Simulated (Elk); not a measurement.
# Compton profiles of SnS2 (P-3m1)

```
CELL_PARAMETERS angstrom
3.63900 0.00000 0.00000
-1.81950 3.15147 0.00000
0.00000 0.00000 5.86800
ATOMIC_POSITIONS crystal
Sn 0.00000 0.00000 0.00000
S 0.33333 0.66667 0.25000
S 0.66667 0.33333 0.75000
```

The conventional cell has a = 3.639 Å, b = 3.639 Å, c = 5.868 Å, α = 90.00°, β = 90.00°, γ = 120.00°. Sn (atom 1) has 6 S at 2.56 Å as nearest neighbours. Around S (atom 2) lie 3 Sn at 2.56 Å.

Computed, not measured; unless marked otherwise by PBEsol, all-electron APW+lo in Elk 11.2.3 with local patches, scalar-relativistic. k mesh 8×8×4, Fermi-Dirac smearing of 0.027 eV, RKmax 7.5. Cell and positions are as listed in the database, not relaxed.

The momentum density of the 32 electrons in bands (cores left out) is summed up to 8 bohr⁻¹ and integrated over planes: J(p) = ∬ ρ(p) d²p⊥, in electrons a cell per bohr⁻¹, impulse approximation, no correlation correction.

(1) What are the directional profiles (Cartesian directions)?

(2) How many electrons have |p| along the first direction under 4 bohr⁻¹, and how large is the anisotropy?

Results:

(1) 

```tsv
p (bohr⁻¹)	J[x]	J[y]	J[z]
0.00	12.831	12.847	12.627
0.25	12.465	12.306	12.216
0.50	10.450	10.715	10.660
0.75	8.149	7.997	8.004
1.00	5.197	5.210	5.286
1.25	3.639	3.713	3.806
1.50	3.012	3.026	3.052
1.75	2.528	2.502	2.513
2.00	2.033	2.042	2.053
2.25	1.648	1.645	1.647
2.50	1.306	1.300	1.300
2.75	1.001	1.006	1.005
3.00	0.755	0.764	0.762
3.25	0.572	0.570	0.570
3.50	0.429	0.424	0.424
3.75	0.312	0.313	0.314
4.00	0.226	0.231	0.231
```

(2) Twice the area under J[x] is 30.01 (the cutoff trims the planes, and the coarse grid in p adds an error of a per cent or so) of 32; the rest lies at higher momentum, in the tails that orthogonality to the cores and any tightly bound shells give, or beyond the cutoff. Against J[x], the largest difference is J[y] − J[x] near p = 0.50, 0.264, or 2.1 % of J(0).

Limits of these numbers: the listed cell is idealised, measured hot or off later refinements; this read-out of Elk was held against a second program or published values on a few crystals only; momentum cutoff trims the tails of tight shells.

The Elk run behind this (3 atoms in its input, one SCF iteration) took 86 s of wall time on 2 threads of Arm Neoverse V1. Launch command: `OMP_NUM_THREADS=2 elk`. The host was shared, so the time is rough.
